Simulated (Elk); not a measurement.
**Ga2Pt with the speed of light scaled**

```xyz
3
Lattice="0.0000 2.9555 2.9555 2.9555 0.0000 2.9555 2.9555 2.9555 0.0000" Properties=species:S:1:pos:R:3 pbc="T T T"
Ga    1.4777    1.4777    1.4777
Ga    4.4332    4.4332    4.4332
Pt    0.0000    0.0000    0.0000
```

The cell is entry 9009033 of the Crystallography Open Database, unrelaxed.

All numbers are PBE results (scalar-relativistic) from Elk 11.2.3 (with local patches), with a Γ-centred 9×9×9 k mesh, Fermi–Dirac smearing of 0.054 eV, R·Kmax = 7.5, lmax = 8, sphere radii Ga 2.12, Pt 2.47 bohr, no spin polarisation. Methods: all-electron APW+lo with Dirac cores.

Spin–orbit coupling is left out of the bands (the Dirac cores keep it), which matters for the heavy atoms. Elk's basis wasn't converged run by run.

The speed of light is multiplied by the factor in the first column at a fixed cell: 100 is the non-relativistic limit, and factors under 1 make relativity stronger than in nature. Core levels are depths below the Fermi level (valence top where gapped); d and s states are counted within 12 eV under the Fermi level.

```tsv
c/c0	N(EF), interpolated DOS (states/eV/atom)	Pt 5s (eV)	Pt 4p splitting (eV)	centre of filled d (eV)	filled s in the sphere (e)	sphere electrons − Z, Pt
0.85	0.43	111.1	140.99	-3.61	0.71	-1.390
1	0.41	98.8	90.54	?	0.58	-1.394
1.15	0.40	92.4	63.94	?	0.52	-1.392
100	0.38	76.6	0.01	-4.48	0.37	-1.365
```

Question: What belongs in the row "1", column "centre of filled d (eV)"?

Answer: -3.84.

Question: Fill in "centre of filled d (eV)" for the row "1.15".

Answer: -3.98.

Question: One more run gave N(EF), interpolated DOS (states/eV/atom) = 0.39, Pt 5s (eV) = 81.2, Pt 4p splitting (eV) = 18.58, centre of filled d (eV) = -4.29, filled s in the sphere (e) = 0.41, sphere electrons − Z, Pt = -1.376. By which factor was the speed of light scaled?

Answer: 2. The s level of the table deepens steadily as c falls, which places it among the rows.

Question: How does the Pt 4p splitting scale with c?

Answer: From c/c0 = 0.85 to 1.15 it falls from 140.99 to 63.94 eV, a power of c^-2.62. First-order theory gives c^−2; the excess comes from higher orders in (Z/c)², which pull the p1/2 state in.

Timing: 5 timed runs behind this (inputs of 3 atoms) needed 45 to 50 s of wall time each (median 49 s), on one thread of Intel Xeon Platinum 8488C (Sapphire Rapids). Launch command: `OMP_NUM_THREADS=1 elk`. The hosts were shared, so the times are rough.
